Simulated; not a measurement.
# HfS₂ with one F guest: a line through a two-coordinate scan

How does the energy of HfS₂ with one F guest (13 atoms in the cell, cell charge −1) vary with place of F13 along a2, at place of F13 along a1 = 0.250?

Computed with an electronic-structure code (DFT PBE+D3(BJ), scalar-relativistic, plane waves, PAW, unless a step's input says otherwise).

10 further runs of the same task are left out: 10 set aside as unsound or not needed.

## 1. Starting point

The structure is trigonal, space group P-3m1 (No. 164). Conventional cell: a = 3.606 Å, b = 3.606 Å, c = 5.770 Å, α = 90.00°, β = 90.00°, γ = 120.00°. Hf (site symmetry -3m) has 6 S at 2.54 Å as nearest neighbours. S (site symmetry 3m) is surrounded by 3 Hf at 2.54 Å.

Coordinates:

```xyz
3
Lattice="3.6063 0.0000 0.0000 -1.8032 3.1232 0.0000 0.0000 0.0000 5.7701" Properties=species:S:1:pos:R:3 pbc="T T T"
Hf    0.0000    0.0000    0.0000
S     1.8032    1.0411    4.3140
S     0.0000    2.0821    1.4561
```

It goes back to an entry of the Materials Project.

It is the result of an earlier relaxation at this level (volume 21.66 Å³/atom; gap on the mesh: 0.89 eV).

## 2. The scan

Atoms count from 1 in the order of the input.

A guest moved over a lattice plane through the rigid host; the plane is (1 0 1) of the conventional cell, through Hf1.

- place of F13 along a1: 12 values from 0.000 to 0.917, periodic
- place of F13 along a2: 12 values from 0.000 to 0.917, periodic

Nothing else is relaxed (host rigid, guest held in the plane). Points are written as (first, second).

The two vectors of the plane (Å): (-1.803, -3.123, 5.770); (1.803, -3.123, 0.000).

## 3. Point (3/12, 0/12) of the map's two axes

Contents of input.yaml:

```yaml
crystal:
  lattice:
    - [-3.6063452515, 0.0, 5.7701083843]
    - [-3.6063452515, 0.0, -5.7701083843]
    - [3.6063452515, -6.2463732052, 0.0]
  atoms:
    - { symbol: Hf, position: [0.0, 0.0, 0.5] }
    - { symbol: Hf, position: [0.0, 0.0, 1.0] }
    - { symbol: Hf, position: [0.5, 0.5, 0.5] }
    - { symbol: Hf, position: [0.5, 0.5, 1.0] }
    - { symbol: S, position: [0.5404901793, 0.792843154, 0.3333333333] }
    - { symbol: S, position: [0.5404901793, 0.792843154, 0.8333333333] }
    - { symbol: S, position: [0.0404901793, 0.292843154, 0.3333333333] }
    - { symbol: S, position: [0.0404901793, 0.292843154, 0.8333333333] }
    - { symbol: S, position: [0.4595098207, 0.207156846, 0.1666666667] }
    - { symbol: S, position: [0.4595098207, 0.207156846, 0.6666666667] }
    - { symbol: S, position: [0.9595098207, 0.707156846, 0.1666666667] }
    - { symbol: S, position: [0.9595098207, 0.707156846, 0.6666666667] }
    - { symbol: F, position: [0.25, 0.0, 0.625] }
total_charge: -1
basis:
  ecutwfc: 420
kpoints:
  mp_grid: { grid: [4, 4, 4] }
hamiltonian:
  xc: pbe
  dispersion: d3bj
scf:
  occupations: { method: gaussian, width: 0.05 }
output:
  forces: true
  stress: true
  eigenvalues: true
  write_density: true
  write_potential: true
  elf: true
  volumetric_format: npy
```

On the command line:

```console
> dft run input.yaml --threads 4 --pin off --max-ram 8192MiB --backend cpu --events-out ev --progress --plain --runs-dir out
```

What it wrote:

```text
Warning: RAYON_NUM_THREADS=4 ignored (pool sized by the plan → 4); use --threads N
Engine: dft, x86_64-unknown-linux-gnu
Pseudopotentials: kind: paw
Pseudopotential: Hf, paw, valence charge 26, recommended cutoff 420 eV (normal), Hf.paw
Pseudopotential: S, paw, valence charge 6, recommended cutoff 420 eV (normal), S.paw
Pseudopotential: F, paw, valence charge 7, recommended cutoff 420 eV (normal), F.paw
Functional definition: PBE
  parameter kappa = 0.804
  parameter beta = 0.06672455060314922
  exchange = pbe_x(kappa = kappa, mu = beta*pi^2/3)
  correlation = pbe_c(beta = beta)
Crystal: 13 atoms, lattice volume = 259.962 Å³
Basis set: ecut = 420 eV, 5055 PW (Γ), exchange–correlation on 96×96×100 points (8 copies of the dense FFT grid, shifted against one another)
Bands: 96, of which v1, the nominal top of the filled ones, is band 80 counted from 1 (79 counted from 0)
Symmetry: 1 space group operations
Space group: P1 (ITA 1), of the structure as read, at distance tolerance 6.4e-5 Å
k-points: 36 of 64 (time reversal used)
Non-local potential: Hf, projectors of the file, l = 0: 3, l = 1: 2, l = 2: 2, l = 3: 3
Non-local potential: S, projectors of the file, l = 0: 2, l = 1: 2, l = 2: 2
Non-local potential: F, projectors of the file, l = 0: 2, l = 1: 2, l = 2: 1
PAW form: soft (Blöchl's): semilocal exchange-correlation on the pseudo side does not see the compensation charge
PAW one-centre angular grid: Hf, 590 points (default); XC on 64 Gauss nodes
PAW one-centre angular grid: S, 110 points (default); XC on 64 Gauss nodes
PAW one-centre angular grid: F, 110 points (default); XC on 64 Gauss nodes
Initial density: superposition of atomic densities (neutral atoms scaled as one to the charged cell's electrons: chi_scale 0, normalization atom), corrected by the library's trained network
Initial wavefunctions: pseudopotential atomic-orbital guess
Functional: x = pbe(κ = 0.804, μ = 0.2195149727645171), c = pbe(β = 0.06672455060314922)
SCF iter   1: F=—  HF=-70913.903286 eV  |F-HF|=—  |Δ(HF+E_count)|=         —  Δρ=3.07e-2  dr2=5.31e0  ethr=1.77e-3  ⟨swp⟩=5.2  Hψ=14139  notcnv=0  defer=91
preconditioner: auto → LDOS  [metal: Δε(μ)=0.034 eV  Ē_g=11.497 eV  σ=0.050 eV  W_gap=0.37  n_scr=70 (ndim 8)  ℏωp=25.9 eV  f_vac=0.048  D(μ)=4.33/eV (n_scr^D=16)  β→1.0]
SCF iter   2: F=—  HF=-70913.615262 eV  |F-HF|=—  |Δ(HF+E_count)|=   2.88e-1  Δρ=2.87e-2  dr2=4.32e0  ethr=1.77e-3  ⟨swp⟩=3.4  Hψ=7343  notcnv=0  defer=367
SCF iter   3: F=—  HF=-70912.518187 eV  |F-HF|=—  |Δ(HF+E_count)|=    1.10e0  Δρ=4.79e-3  dr2=8.89e-2  ethr=1.77e-3  ⟨swp⟩=3.3  Hψ=6623  notcnv=0  defer=356
SCF iter   4: F=—  HF=-70912.511088 eV  |F-HF|=—  |Δ(HF+E_count)|=   7.10e-3  Δρ=3.32e-3  dr2=4.18e-2  ethr=5.55e-5  ⟨swp⟩=2.2  Hψ=6741  notcnv=0  defer=356
SCF iter   5: F=—  HF=-70912.510722 eV  |F-HF|=—  |Δ(HF+E_count)|=   3.65e-4  Δρ=1.77e-3  dr2=1.14e-2  ethr=2.61e-5  ⟨swp⟩=2.0  Hψ=5265  notcnv=0  defer=356
SCF iter   6: F=—  HF=-70912.507772 eV  |F-HF|=—  |Δ(HF+E_count)|=   2.95e-3  Δρ=8.36e-4  dr2=2.45e-3  ethr=7.10e-6  ⟨swp⟩=2.0  Hψ=5986  notcnv=0  defer=356
SCF iter   7: F=—  HF=-70912.507683 eV  |F-HF|=—  |Δ(HF+E_count)|=   8.94e-5  Δρ=4.37e-4  dr2=6.53e-4  ethr=1.53e-6  ⟨swp⟩=2.0  Hψ=5987  notcnv=0  defer=356
SCF iter   8: F=—  HF=-70912.507537 eV  |F-HF|=—  |Δ(HF+E_count)|=   1.45e-4  Δρ=1.09e-4  dr2=5.17e-5  ethr=4.08e-7  ⟨swp⟩=2.0  Hψ=5914  notcnv=0  defer=356
SCF iter   9: F=—  HF=-70912.507318 eV  |F-HF|=—  |Δ(HF+E_count)|=   2.19e-4  Δρ=5.07e-5  dr2=7.51e-6  ethr=3.23e-8  ⟨swp⟩=2.0  Hψ=6031  notcnv=0  defer=356
SCF iter  10: F=—  HF=-70912.507320 eV  |F-HF|=—  |Δ(HF+E_count)|=   1.91e-6  Δρ=2.50e-5  dr2=3.02e-6  ethr=4.69e-9  ⟨swp⟩=2.0  Hψ=6013  notcnv=0  defer=356
SCF iter  11: F=—  HF=-70912.507319 eV  |F-HF|=—  |Δ(HF+E_count)|=   6.30e-7  Δρ=1.12e-5  dr2=5.29e-7  ethr=1.89e-9  ⟨swp⟩=2.0  Hψ=5921  notcnv=0  defer=356
SCF iter  12: F=—  HF=-70912.507319 eV  |F-HF|=—  |Δ(HF+E_count)|=   1.94e-8  Δρ=5.53e-6  dr2=1.45e-7  ethr=3.31e-10  ⟨swp⟩=2.0  Hψ=4586  notcnv=0  defer=356
SCF iter  13: F=-70912.507319 eV  HF=-70912.507319 eV  |F-HF|=1.42e-8  |Δ(HF+E_count)|=   1.24e-8  Δρ=2.80e-6  dr2=2.97e-8  ethr=6.25e-11  ⟨swp⟩=15.6  Hψ=28094  notcnv=0
SCF 1 converged in 13 iterations: F = -70912.507319 eV  dr2 = 2.97e-8
SCF converged after 13 iterations
Free energy (F): -70912.507319 eV
Harris-Foulkes:  -70912.507319 eV  (|F-HF|=1.42e-8)
Internal energy: -70912.497806 eV  (E = F + TS)
E sigma→0 (E₀):  -70912.502563 eV
Entropy (-TS):   -0.009514 eV (-0.732 meV/atom)
Fermi energy:    11.355882 eV
--- Per-component energies (eV) ---
  E_band       = -720.513232
  E_kinetic    = 2798.290475
  E_local      = -33018.990489  (includes V_loc(G=0)·N_el)
  E_nonlocal   = -4667.457332
  E_hartree    = 15238.180602
  E_xc         = -2074.344806
  E_vxc        = -1889.747563  (∫ρ·V_xc dr)
  E_paw        = -32718.436177  (= ΣΔE_a)
  E_vpaw       = 5581.019581  (= ΣTr[D̂ρ^β])
  E_aug_tail   = 0.002164  (compensation charges beyond the density's cutoff)
  E_ewald      = -16465.485102
  E_disp       = -4.257140  (pairwise vdW)
  E_smearing   = -0.009514  (= −TS)
  E_closure    = -0.000000  (closes the sum)
  E_deformation_potential = -16.851610  (in the stress; not in F)
  Σ components = -70912.507319   (vs F -70912.507319, Δ=0.00e0)
--- Forces (eV/Å), atoms counted from 1 ---
  atom   1  Hf     4.12398365     7.59245044   -13.69139865
  atom   2  Hf     0.18727978    -0.08310297     0.01141738
  atom   3  Hf     0.27940172     0.07783568    -0.12771378
  atom   4  Hf    -0.75330945    -0.16977997    -0.17126556
  atom   5  S      0.21727324    -0.31641965    -0.04479005
  atom   6  S     -0.03821366     0.00327754    -0.25711862
  atom   7  S      0.10179754     0.20313899    -0.29744604
  atom   8  S      0.04504788     0.03264499    -0.01187348
  atom   9  S      0.02153445     0.17650682     0.15185362
  atom  10  S    -19.86278107    -4.95986861     0.62140250
  atom  11  S     -0.12030192     0.17680009     0.14070375
  atom  12  S      2.91471854    -0.23808555    -0.05118410
  atom  13  F     12.88354505    -2.49530030    13.72729043
  max |Σ_I F_I| component: 1.23e-4 eV/Å
--- Stress (GPa, compression-positive) ---
       20.188748       5.662993      -4.226316
        5.662994       2.589566      -6.605693
       -4.226317      -6.605693      12.980946
  P = ⅓ Tr σ = 11.9198 GPa (119.198 kbar)
--- Band table (eV; the first three rows and the last of 36) ---
  k-point 0: bands = ["-52.0712", "-51.8175", "-51.5426", "-51.5136", "-24.6227", "-20.7314", "-20.7037", "-20.5482", "-20.4962", "-20.4682", "-20.3240", "-20.2511", "-20.2433", "-20.2045", "-20.1945", "-20.1465", "-19.1768", "-6.1529", "-3.1651", "-2.7221", "-2.4625", "-2.0326", "-1.9739", "-1.9474", "-1.9009", "-1.8803", "-1.8429", "-1.8193", "-1.8025", "-1.7639", "-1.7595", "-1.7511", "-1.7483", "-1.7412", "-1.7341", "-1.6921", "-1.6151", "-1.5831", "-1.5341", "-1.4885", "-1.4865", "-1.4723", "-1.4671", "-1.4630", "-1.4559", "-1.4526", "-1.4380", "-1.4357", "-1.4167", "-1.3963", "-1.3789", "-1.1283", "-1.1160", "-0.9857", "-0.7903", "0.7262", "4.8664", "5.0086", "5.2327", "5.3537", "6.2040", "6.5982", "7.0770", "7.1624", "7.2623", "7.3293", "7.3750", "7.5505", "7.5547", "7.6860", "7.8312", "8.2797", "8.7206", "8.9575", "8.9716", "9.0628", "9.5468", "9.8181", "10.0309", "10.9306", "11.2219", "11.3994", "11.7851", "12.2476", "12.5585", "13.7831", "14.1133", "14.1696", "14.2734", "14.3633", "14.3791", "14.4444", "15.1632", "15.2832", "15.4973", "15.5265"]
  k-point 1: bands = ["-52.0712", "-51.8175", "-51.5425", "-51.5136", "-24.6225", "-20.7179", "-20.6989", "-20.5438", "-20.5054", "-20.4689", "-20.3109", "-20.2552", "-20.2488", "-20.2054", "-20.1979", "-20.1637", "-19.1742", "-6.1539", "-3.0316", "-2.7006", "-2.4595", "-2.1104", "-1.9889", "-1.9405", "-1.9045", "-1.8951", "-1.8605", "-1.8202", "-1.7987", "-1.7547", "-1.7531", "-1.7506", "-1.7413", "-1.7356", "-1.7341", "-1.6637", "-1.6077", "-1.5939", "-1.5395", "-1.4871", "-1.4853", "-1.4721", "-1.4656", "-1.4614", "-1.4561", "-1.4439", "-1.4397", "-1.4350", "-1.4171", "-1.3904", "-1.3579", "-1.2096", "-1.1662", "-1.0443", "-0.8155", "0.6949", "5.1768", "5.2796", "5.5474", "5.6774", "6.1636", "6.5525", "6.8021", "7.0136", "7.1036", "7.2601", "7.4049", "7.4818", "7.6312", "7.7749", "8.1225", "8.2733", "8.3984", "8.4963", "8.7567", "8.8616", "8.8968", "9.2677", "9.9560", "11.4030", "11.4821", "11.6187", "11.9183", "12.5789", "12.7959", "13.4765", "13.7733", "13.8347", "14.0865", "14.2206", "14.2753", "14.4771", "14.9660", "15.2382", "15.4431", "15.8281"]
  k-point 2: bands = ["-52.0712", "-51.8175", "-51.5425", "-51.5137", "-24.6222", "-20.7026", "-20.6938", "-20.5435", "-20.5125", "-20.4693", "-20.2808", "-20.2780", "-20.2524", "-20.2021", "-20.2003", "-20.1866", "-19.1716", "-6.1547", "-2.8711", "-2.5797", "-2.4615", "-2.3750", "-1.9455", "-1.9310", "-1.9192", "-1.8995", "-1.8645", "-1.8200", "-1.7972", "-1.7539", "-1.7524", "-1.7445", "-1.7406", "-1.7344", "-1.7179", "-1.6575", "-1.6120", "-1.5801", "-1.5512", "-1.4868", "-1.4825", "-1.4721", "-1.4655", "-1.4608", "-1.4566", "-1.4402", "-1.4338", "-1.4247", "-1.4078", "-1.3827", "-1.3109", "-1.2943", "-1.2452", "-1.1048", "-0.8381", "0.6656", "5.6658", "5.7882", "5.8350", "5.9495", "6.0989", "6.5780", "6.7438", "6.8989", "6.9987", "7.2390", "7.2706", "7.4425", "7.5089", "7.5907", "7.6637", "7.9867", "8.0334", "8.3577", "8.5580", "8.7660", "8.9308", "9.3251", "9.4387", "11.4965", "11.6122", "12.4651", "12.5598", "12.6858", "12.8259", "13.0339", "13.2529", "13.3455", "13.4917", "14.2078", "14.2820", "14.5412", "15.3665", "15.3867", "15.5485", "15.6468"]
  k-point 35: bands = ["-52.0712", "-51.8175", "-51.5425", "-51.5137", "-24.6223", "-20.7026", "-20.6939", "-20.5436", "-20.5125", "-20.4693", "-20.2808", "-20.2781", "-20.2524", "-20.2021", "-20.2003", "-20.1866", "-19.1712", "-6.1569", "-2.7902", "-2.5542", "-2.3297", "-2.2340", "-2.0691", "-2.0130", "-1.9497", "-1.8816", "-1.8526", "-1.8190", "-1.7996", "-1.7578", "-1.7529", "-1.7501", "-1.7417", "-1.7344", "-1.6858", "-1.6665", "-1.6430", "-1.6318", "-1.5841", "-1.4873", "-1.4816", "-1.4720", "-1.4632", "-1.4607", "-1.4565", "-1.4406", "-1.4353", "-1.4247", "-1.4029", "-1.3727", "-1.3623", "-1.3484", "-1.3333", "-1.1376", "-0.7974", "0.6447", "5.8045", "6.0325", "6.0599", "6.2952", "6.3543", "6.4893", "6.5075", "6.7667", "6.8463", "7.0782", "7.2742", "7.4211", "7.4709", "7.6871", "7.7177", "7.8165", "8.1253", "8.2576", "8.5273", "8.7903", "8.9297", "9.0464", "9.0561", "11.3309", "11.5596", "12.4086", "12.6013", "12.8990", "13.0760", "13.2997", "13.4047", "13.7233", "13.8634", "14.1300", "14.1750", "14.6597", "15.0629", "15.1499", "15.1906", "15.4788"]
```

Run time: 14 s. Hardware: 4 threads of AMD EPYC 9R45 (Zen 5), shared host; peak memory 1.2 GiB.

Density in a lattice plane of the grid's cell (edges 6.80 and 7.21 Å, at 1.000 of the third edge), which holds Hf and F.

Values in e/Å³, 12 rows by 12 columns:
```
 7.67  1.08  0.15  0.09  0.06  0.04  0.08  0.22  0.32  0.26  0.37  4.17
 0.26  0.16  0.10  0.06  0.04  0.03  0.08  0.17  0.19  0.14  0.14  0.26
 0.16  0.15  0.15  0.38  0.30  0.08  0.06  0.07  0.06  0.06  0.10  0.14
 0.29  0.31  1.27  8.88  2.60  0.21  0.07  0.03  0.03  0.05  0.10  0.16
 8.14  4.29  3.05  8.78  1.38  0.20  0.08  0.04  0.06  0.09  0.15  1.18
34.11  8.81  0.65  0.47  0.19  0.10  0.07  0.11  0.19  0.21  0.38  8.80
 8.09  1.21  0.15  0.08  0.06  0.04  0.08  0.21  0.32  0.25  0.36  4.32
 0.28  0.17  0.11  0.06  0.03  0.03  0.08  0.17  0.19  0.14  0.13  0.28
 0.16  0.15  0.10  0.06  0.06  0.06  0.06  0.06  0.06  0.06  0.10  0.14
 0.26  0.26  0.14  0.14  0.19  0.16  0.08  0.03  0.03  0.05  0.10  0.16
 7.67  4.17  0.37  0.26  0.32  0.21  0.08  0.04  0.06  0.09  0.14  1.08
35.47  9.07  0.39  0.21  0.19  0.11  0.06  0.11  0.19  0.21  0.39  9.06
```
Columns run along the first of these edges and rows up along the second, over one cell in 12 and 12 even steps from the bottom left corner. Atoms in the plane (fractional): Hf at (0.00, 0.50), Hf at (0.00, 0.00), F at (0.25, 0.62).

ELF in the same plane.

Ten even steps from ' ' (0.01) to '@' (0.84):
```
@@@@**....::----::..  ..++%%@@@@%%++..==@@@@
##++..  ....          --##@@@@@@%%==..::**%%
..........            --##%%%%##**--..  ..::
..::::::              ..--++++==::..........
::::::....--++++::        ....      ..::::::
....  ..**@@@@@@++..                ..::::::
......==@@%%##@@**......            ........
####====@@**##%%==::--::          ....  ..++
@@@@##--##@@%%++::----..  ..::----::....**@@
@@@@%%::::==::..::::..  ..==######==..==@@@@
@@@@**..        ....  ..++%%@@@@%%==..==@@@@
##++::                --##@@@@@@%%==..::**%%
......::::..          --**%%@@%%**::    ....
..::::--::..          ..--++++==::..  ......
::::::::..      ....      ......    ..::::::
............::==++++--..            ..::::..
..::..  ..::**%%%%%%**--            ........
##%%**::..==%%@@@@@@##--          ....  ..++
@@@@@@==..++%%@@@@%%++..  ..::----::....**@@
%%@@@@==..==**####==..  ..==####**==..==@@@@
```
Columns run along the first of these edges and rows up along the second, over one cell in 22 and 20 even steps from the bottom left corner. Atoms in the plane (fractional): Hf at (0.00, 0.50), Hf at (0.00, 0.00), F at (0.25, 0.62).

Both are smooth fields of the valence electrons: close to the nuclei they are not physical.

The highest ELF values outside the cores: 0.96 beside S, off the lines to its neighbours, 0.9 Å from S; 0.92 in the shell around S, 0.9 Å from S; 0.88 on the S–Hf line, 0.9 Å from S.

(Part 1 of 3 ends here.)
